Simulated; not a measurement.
Here is a calculation.

input.yaml

```yaml
crystal:
  lattice:
    - [-1.43585, 2.3741, 2.7428]
    - [1.43585, -2.3741, 2.7428]
    - [1.43585, 2.3741, -2.7428]
  atoms:
    - { symbol: Cr, position: [0.0, 0.0, 0.0], spin: 4.5 }
    - { symbol: B, position: [0.5374, 0.3441, 0.1933] }
    - { symbol: B, position: [0.4626, 0.6559, 0.8067] }
    - { symbol: B, position: [0.8492, 0.6559, 0.1933] }
    - { symbol: B, position: [0.1508, 0.3441, 0.8067] }
hamiltonian:
  xc: pbesol
  pseudopotentials: { kind: paw }
  hubbard: { sites: [{ species: Cr, l: d, u_eff: 5.0 }] }
magnetization:
  spin_polarized: true
kpoints:
  mp_grid: { grid: [8, 8, 8] }
scf:
  occupations: { method: fermi_dirac, width: 0.05 }
output:
  forces: true
  stress: true
  eigenvalues: true
```

Potentials or basis: built-in PAW.

Command:

```console
$ dft run input.yaml --threads 2 --pin off --max-ram 5632MiB --backend cpu --events-out ev --progress --plain --runs-dir out
```

**Question.** Predict the net moment.

**Answer.** 1.59 μB per cell.

**Question.** What does it give for the largest force?

**Answer.** 0.716 eV/Å.

Eigenvalues of the final occupation matrices:
```csv
site,spin,trace,eigenvalues
site 1,1,3.59,0.55 0.57 0.69 0.82 0.97
site 1,2,1.47,0.09 0.29 0.33 0.34 0.42
```

Caveat: the magnetic or orbital state may not be the lowest; a cell with one magnetic atom can't hold antiferromagnetic order, which such compounds often take; the PAW data sets come from PBE, with cores solved anew for the run's functional, which leaves a small shift of forces and pressure; the U is typed as a test and isn't derived for this compound. The state reached can hang on the start; a lower one may exist.

Timing: the PBEsol+U single point behind this (5 atoms in its input) took 71 s (wall time) on 2 threads of Arm Neoverse V1, with a peak memory of 0.85 GiB. The host was shared, and the program was a development build.
